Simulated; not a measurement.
MgCdTe2 (P-4m2) from a database structure, relaxed with r2SCAN in a plane-wave code. Space group P-4m2 (No. 115), tetragonal; a = 4.613 Å, c = 6.486 Å in the conventional setting, 34.50 Å³ an atom. Around Mg lie 4 Te at 2.80 Å; around Cd lie 4 Te at 2.84 Å; around Te lie 2 Mg at 2.80 Å and 2 Cd at 2.84 Å.

The axes x, y and z are those of this cell:
```yaml
crystal:
  lattice:
    - [4.61297, 0.00000, 0.00000]
    - [0.00000, 4.61297, 0.00000]
    - [0.00000, 0.00000, 6.48564]
  atoms:
    - { symbol: Mg, position: [0.50000, 0.50000, 0.50000] }
    - { symbol: Cd, position: [0.00000, 0.00000, 0.00000] }
    - { symbol: Te, position: [0.00000, 0.50000, 0.25570] }
    - { symbol: Te, position: [0.50000, 0.00000, 0.74430] }
```

Unstrained: With PBE the gap is 1.460 eV and direct, at Γ. r2SCAN gives a direct gap of 2.002 eV at Γ. With HSE06 the gap is 2.312 eV and direct, at Γ. Meshes: PBE 6×6×4, r2SCAN 6×6×4, HSE06 4×4×4. Strains are changes of length per length. After each strain the atoms were relaxed again with r2SCAN within the symmetry that the strain leaves, so tilts or polar shifts that break it weren't tested; points keep the names that they have in the unstrained zone. Spin-unpolarised throughout; all numbers are computed.

**Question.** Apply biaxial -3.46 % in x and y, z held. How far does the gap move, against the unstrained cell?

**Answer.** PBE: the gap goes from 1.460 to 1.672 eV (+0.212 eV); with r2SCAN the top three valence levels at Γ, grouped 2+1 from the top over 41 meV, become 2+1 over 179 meV. r2SCAN: the gap goes from 2.002 to 2.230 eV (+0.228 eV). HSE06: the gap goes from 2.312 to 2.550 eV (+0.238 eV). The r2SCAN energy rises by 23.3 meV an atom.

**Question.** Estimate what isotropic -4.31 % on every length does to the gap.

**Answer.** PBE: the gap goes from 1.460 to 1.915 eV (+0.455 eV); with r2SCAN the top three valence levels at Γ, grouped 2+1 from the top over 41 meV, become 2+1 over 98 meV. r2SCAN: the gap goes from 2.002 to 2.469 eV (+0.467 eV). HSE06: the gap goes from 2.312 to 2.811 eV (+0.499 eV). The r2SCAN energy rises by 80.8 meV an atom.

**Question.** Estimate what isotropic -0.56 % on every length does to the gap.

**Answer.** PBE: the gap goes from 1.460 to 1.518 eV (+0.058 eV); with r2SCAN the top three valence levels at Γ, grouped 2+1 from the top over 41 meV, become 2+1 over 46 meV. r2SCAN: the gap goes from 2.002 to 2.062 eV (+0.060 eV). HSE06: the gap goes from 2.312 to 2.377 eV (+0.065 eV). The r2SCAN energy rises by 1.2 meV an atom.

**Question.** Estimate what uniaxial -2.93 % along y, other directions held does to the gap.

**Answer.** PBE: the gap goes from 1.460 to 1.448 eV (-0.012 eV); with r2SCAN the top three valence levels at Γ, grouped 2+1 from the top over 41 meV, become 1+1+1 over 193 meV. r2SCAN: the gap goes from 2.002 to 1.989 eV (-0.013 eV). HSE06: the gap goes from 2.312 to 2.305 eV (-0.007 eV). The r2SCAN energy rises by 5.8 meV an atom.

No spin-orbit coupling is included; it can move band edges with weight on the heavy atoms by tenths of an eV.

The meshes of the hybrids are coarse, so their gaps aren't converged to the digits shown.

The splittings at Γ are without spin-orbit coupling, which regroups them where it is of like size or larger.

Wall time of the runs with 4 atoms in the input: PBE single point (5 runs), 4.4 to 7 s each; r2SCAN single point (5 runs), 11 to 19 s each; HSE06 single point (5 runs), 79 s to 1.9 min each. They ran on 4 threads of Arm Neoverse V1. Launch command: `dft run input.yaml --threads 4 --pin off --max-ram 4608MiB --backend cpu --events-out ev --progress --plain --runs-dir out`. The times give a sense of scale, and aren't a controlled comparison. The hosts were shared with other jobs. The program was a development build.
